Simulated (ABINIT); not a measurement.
# TiTeSe (P3m1) in ABINIT: equation of state

How stiff is TiTeSe in PBEsol, and what volume does it want? The cell is scaled to several volumes.

Program: ABINIT 10.8.3 (patched build). These are calculated values, not measurements. Logs are shortened: lines on timing, memory, paths and dates and some standing lists are left out, and cuts for length are marked. The log counts tension as positive stress, the text compression.

## Step 1: Starting point

The structure is trigonal, space group P3m1 (No. 156). Conventional cell: a = 3.685 Å, b = 3.685 Å, c = 6.635 Å, α = 90.00°, β = 90.00°, γ = 120.00°. Te (site symmetry 3m) is surrounded by 3 Ti at 2.79 Å. Se (site symmetry 3m) is surrounded by 3 Ti at 2.54 Å. Around Ti (site symmetry 3m) lie 3 Se at 2.54 Å and 3 Te at 2.79 Å.

The cell comes from a database or a generator and needn't be the stable form of this composition.

## Step 2: Equation of state, PBEsol

Contents of run.abi:

```
# Datasets: one volume each
ndtset 7
getwfk -1
scalecart1 3*0.9795861087
scalecart2 3*0.9864848297
scalecart3 3*0.9932883884
scalecart4 3*1.0000000000
scalecart5 3*1.0066227096
scalecart6 3*1.0131594038
scalecart7 3*1.0196128224

# Pseudopotentials
pp_dirpath "./"
pseudos "Te.upf, Se.upf, Ti.upf"

# Structure
acell 6.9638824871 6.9638824871 12.5378615485
rprim
     1.0000000000     0.0000000000     0.0000000000
    -0.5000000000     0.8660254038     0.0000000000
     0.0000000000     0.0000000000     1.0000000000
ntypat 3
znucl 52 34 22
natom 3
typat 1 2 3
xred
     0.6666666667     0.3333333333     0.2516679400
     0.3333333333     0.6666666667     0.7696176800
     0.0000000000     0.0000000000     0.9787153900

# Plane-wave basis
ecut 43.0

# k points
kptopt 1
ngkpt 8 8 4
nshiftk 1
shiftk 0.0 0.0 0.0

# Exchange and correlation
ixc -116133

# Bands and occupations
nband 27
occopt 3
tsmear 0.00183747

# SCF cycle
nstep 100
tolvrs 1.0e-10

# Output
iomode 3
prtwf 1
prtden 0
prteig 0
prtebands 0
enunit 1
```

Potentials or basis: PseudoDojo NC SR PBEsol v0.4.1 standard.

Started as:

```
> abinit run.abi > log 2>&1
```

run.abo:

```text
.Version 10.8.3 of ABINIT
 DATASET    1 : space group P3 m 1 (#156); Bravais hP (primitive hexag.)
================================================================================
 Values of the parameters that define the memory need for DATASET  1.
     intxc =       0    ionmov =       0      iscf =       7    lmnmax =       6
     lnmax =       6     mgfft =      75  mpssoang =       3    mqgrid =    3626
     natom =       3  nloc_mem =       1    nspden =       1   nspinor =       1
    nsppol =       1      nsym =       6    n1xccc =    2501    ntypat =       3
    occopt =       3   xclevel =       2
       mpw =        6690          nfft =      151875          nkpt =          35
================================================================================
================================================================================
[... 61 lines left out ...]
 DATASET    7 : space group P3 m 1 (#156); Bravais hP (primitive hexag.)
================================================================================
 Values of the parameters that define the memory need for DATASET  7.
     intxc =       0    ionmov =       0      iscf =       7    lmnmax =       6
     lnmax =       6     mgfft =      80  mpssoang =       3    mqgrid =    3774
     natom =       3  nloc_mem =       1    nspden =       1   nspinor =       1
    nsppol =       1      nsym =       6    n1xccc =    2501    ntypat =       3
    occopt =       3   xclevel =       2
       mpw =        7544          nfft =      162000          nkpt =          35
================================================================================
================================================================================

--------------------------------------------------------------------------------
------------- Echo of variables that govern the present computation ------------
--------------------------------------------------------------------------------
 -outvars: echo values of preprocessed input variables --------
            acell      6.9638824871E+00  6.9638824871E+00  1.2537861549E+01 Bohr
              amu      1.27600000E+02  7.89600000E+01  4.78800000E+01
             ecut      4.30000000E+01 Hartree
           enunit           1
           getwfk          -1
              ixc     -116133
           jdtset        1    2    3    4    5    6    7
         kptrlatt        8    0    0      0    8    0      0    0    4
          kptrlen1     4.91276600E+01
          kptrlen2     4.94736409E+01
          kptrlen3     4.98148492E+01
          kptrlen4     5.01514462E+01
          kptrlen5     5.04835847E+01
          kptrlen6     5.08114093E+01
          kptrlen7     5.11350576E+01
            natom           3
            nband          27
           ndtset           7
            ngfft1         45      45      75
            ngfft2         45      45      75
            ngfft3         45      45      75
            ngfft4         45      45      80
            ngfft5         45      45      80
            ngfft6         45      45      80
            ngfft7         45      45      80
             nkpt          35
            nstep         100
             nsym           6
           ntypat           3
           occopt           3
           prtden           0
        prtebands           0
           prteig           0
            rprim1     9.7958610870E-01  0.0000000000E+00  0.0000000000E+00
                      -4.8979305435E-01  8.4834645534E-01  0.0000000000E+00
                       0.0000000000E+00  0.0000000000E+00  9.7958610870E-01
            rprim2     9.8648482970E-01  0.0000000000E+00  0.0000000000E+00
                      -4.9324241485E-01  8.5432092298E-01  0.0000000000E+00
                       0.0000000000E+00  0.0000000000E+00  9.8648482970E-01
            rprim3     9.9328838840E-01  0.0000000000E+00  0.0000000000E+00
                      -4.9664419420E-01  8.6021297765E-01  0.0000000000E+00
                       0.0000000000E+00  0.0000000000E+00  9.9328838840E-01
            rprim4     1.0000000000E+00  0.0000000000E+00  0.0000000000E+00
                      -5.0000000000E-01  8.6602540380E-01  0.0000000000E+00
                       0.0000000000E+00  0.0000000000E+00  1.0000000000E+00
            rprim5     1.0066227096E+00  0.0000000000E+00  0.0000000000E+00
                      -5.0331135480E-01  8.7176083856E-01  0.0000000000E+00
                       0.0000000000E+00  0.0000000000E+00  1.0066227096E+00
            rprim6     1.0131594038E+00  0.0000000000E+00  0.0000000000E+00
                      -5.0657970190E-01  8.7742178179E-01  0.0000000000E+00
                       0.0000000000E+00  0.0000000000E+00  1.0131594038E+00
            rprim7     1.0196128224E+00  0.0000000000E+00  0.0000000000E+00
                      -5.0980641120E-01  8.8301060624E-01  0.0000000000E+00
                       0.0000000000E+00  0.0000000000E+00  1.0196128224E+00
          spgroup         156
           tolvrs      1.00000000E-10
           tsmear      1.83747000E-03 Hartree
            typat      1  2  3
           xangst1     1.8049500544E+00  1.0420883996E+00  1.6356678390E+00
                       1.8049513048E-10  2.0841767993E+00  5.0019835166E+00
                       1.8049502036E-10 -1.0420884859E-10  6.3609742544E+00
           xangst2     1.8176613891E+00  1.0494272921E+00  1.6471870061E+00
                       1.8176577886E-10  2.0988545843E+00  5.0372099131E+00
                       1.8176568306E-10 -1.0494285441E-10  6.4057713236E+00
           xangst3     1.8301973811E+00  1.0566649505E+00  1.6585472756E+00
                       1.8301976294E-10  2.1133299010E+00  5.0719503899E+00
                       1.8301975324E-10 -1.0566650380E-10  6.4499504532E+00
           xangst4     1.8425639547E+00  1.0638047951E+00  1.6697540160E+00
                       1.8425639685E-10  2.1276095902E+00  5.1062213645E+00
                       1.8425641070E-10 -1.0638048832E-10  6.4935325214E+00
           xangst5     1.8547667207E+00  1.0708500653E+00  1.6808123120E+00
                       1.8547660667E-10  2.1417001307E+00  5.1400383857E+00
                       1.8547668740E-10 -1.0708501540E-10  6.5365373016E+00
           xangst6     1.8668109978E+00  1.0778038319E+00  1.6917269834E+00
                       1.8668101966E-10  2.1556076640E+00  5.1734161933E+00
[... 10 lines left out ...]
            xcart3     3.4585718067E+00  1.9968073632E+00  3.1342001178E+00
                       3.4585722758E-10  3.9936147266E+00  9.5845971612E+00
                       3.4585720925E-10 -1.9968075286E-10  1.2188639882E+01
            xcart4     3.4819412439E+00  2.0102997141E+00  3.1553777879E+00
                       3.4819412699E-10  4.0205994284E+00  9.6493599171E+00
                       3.4819415316E-10 -2.0102998806E-10  1.2270998055E+01
            xcart5     3.5050011296E+00  2.0236133453E+00  3.1762749387E+00
                       3.5049998938E-10  4.0472266908E+00  9.7132648257E+00
                       3.5050014193E-10 -2.0236135130E-10  1.2352265312E+01
            xcart6     3.5277615147E+00  2.0367540598E+00  3.1969006784E+00
                       3.5277600007E-10  4.0735081198E+00  9.7763397407E+00
                       3.5277618063E-10 -2.0367587510E-10  1.2432477074E+01
            xcart7     3.5502319391E+00  2.0497273654E+00  3.2172636521E+00
                       3.5502320615E-10  4.0994547309E+00  9.8386110994E+00
                       3.5502322325E-10 -2.0497275352E-10  1.2511666961E+01
             xred      6.6666666670E-01  3.3333333330E-01  2.5166794000E-01
                       3.3333333337E-01  6.6666666663E-01  7.6961768000E-01
                       3.3333336091E-11 -3.3333336091E-11  9.7871539000E-01
            znucl       52.00000   34.00000   22.00000

================================================================================

 chkinp: Checking input parameters for consistency, jdtset=   1.

 chkinp: Checking input parameters for consistency, jdtset=   2.
[... 41 lines left out ...]
- pspini: atom type   3  psp file is ./Ti.upf
12 -116133 2 -1 1586                          pspcod,pspxc,lmax,lloc,mmax
     nproj     2     2     2

   3.55408308E+03                                ecore*ucvol(ha*bohr**3)
--------------------------------------------------------------------------------

================================================================================

--- !BeginCycle
iteration_state: {dtset: 1, }
solver: {iscf: 7, nstep: 100, nline: 4, wfoptalg: 0, }
tolerances: {tolvrs: 1.00E-10, }
...
[... 1167 lines left out ...]
-Cartesian components of stress tensor (GPa)         [Pressure= -5.7613E+00 GPa]
- sigma(1 1)=  6.32508455E+00  sigma(3 2)=  0.00000000E+00
- sigma(2 2)=  6.32508454E+00  sigma(3 1)=  0.00000000E+00
- sigma(3 3)=  4.63377352E+00  sigma(2 1)=  0.00000000E+00

== END DATASET(S) ==============================================================
================================================================================

 -outvars: echo values of variables after computation  --------
            acell      6.9638824871E+00  6.9638824871E+00  1.2537861549E+01 Bohr
           etotal1    -2.8519130161E+02
           etotal2    -2.8519163505E+02
           etotal3    -2.8519142354E+02
           etotal4    -2.8519072194E+02
           etotal5    -2.8518957998E+02
           etotal6    -2.8518804227E+02
           etotal7    -2.8518614919E+02
            fcart1     1.5788652820E-28 -3.9500859473E-28  1.2337942873E-02
                      -4.7365958459E-28  6.9886135991E-28 -1.0106028794E-02
                       3.1577305639E-28 -3.0385276518E-28 -2.2319140787E-03
            fcart2    -2.0904318731E-28  3.6207342138E-28  7.9310114638E-03
                       4.1808637461E-28 -7.2414684277E-28 -5.7382903281E-03
                      -2.0904318731E-28  3.6207342138E-28 -2.1927211358E-03
            fcart3     0.0000000000E+00  4.7945785145E-28  3.8397665138E-03
                      -3.1141700956E-28 -4.1952562002E-28 -1.6840700711E-03
                       3.1141700956E-28 -5.9932231432E-29 -2.1556964428E-03
            fcart4     2.0621793303E-28  1.1905997914E-28  3.9319204986E-05
[... 52 lines left out ...]
           xangst3     1.8301973811E+00  1.0566649505E+00  1.6585472756E+00
                       1.8301976294E-10  2.1133299010E+00  5.0719503899E+00
                       1.8301975324E-10 -1.0566650380E-10  6.4499504532E+00
           xangst4     1.8425639547E+00  1.0638047951E+00  1.6697540160E+00
                       1.8425639685E-10  2.1276095902E+00  5.1062213645E+00
                       1.8425641070E-10 -1.0638048832E-10  6.4935325214E+00
           xangst5     1.8547667207E+00  1.0708500653E+00  1.6808123120E+00
                       1.8547660667E-10  2.1417001307E+00  5.1400383857E+00
                       1.8547668740E-10 -1.0708501540E-10  6.5365373016E+00
           xangst6     1.8668109978E+00  1.0778038319E+00  1.6917269834E+00
                       1.8668101966E-10  2.1556076640E+00  5.1734161933E+00
                       1.8668111521E-10 -1.0778063144E-10  6.5789835380E+00
           xangst7     1.8787018343E+00  1.0846690096E+00  1.7025026050E+00
                       1.8787018991E-10  2.1693380193E+00  5.2063687772E+00
                       1.8787019896E-10 -1.0846690994E-10  6.6208890215E+00
             xred      6.6666666670E-01  3.3333333330E-01  2.5166794000E-01
                       3.3333333337E-01  6.6666666663E-01  7.6961768000E-01
                       3.3333336091E-11 -3.3333336091E-11  9.7871539000E-01
 Calculation completed.
```

It took 33 min on 1 thread of Arm Neoverse V2, shared host; peak memory 0.24 GiB.

What came out:

```yaml
Equilibrium_volume: 25.02 Å³/atom
Bulk_modulus_at_fixed_shape_and_positions: 72 GPa
Pressure_derivative_of_the_bulk_modulus: 4.2
```

Energy against volume, from the lowest point:
```csv
volume (Å³/atom),energy (meV/atom)
24.449,3.02
24.970,0.00
25.490,1.92
26.010,8.28
26.530,18.64
27.050,32.59
27.571,49.76
```

Caveat: pressures at fixed basis lie under the slope of the energies; the cell was scaled at fixed shape and fractional positions, which overstates the stiffness of a crystal with free parameters, most of all of layers and chains; this functional lacks dispersion, which binds the layers, so the pressure and a relaxed spacing across them are unreliable.
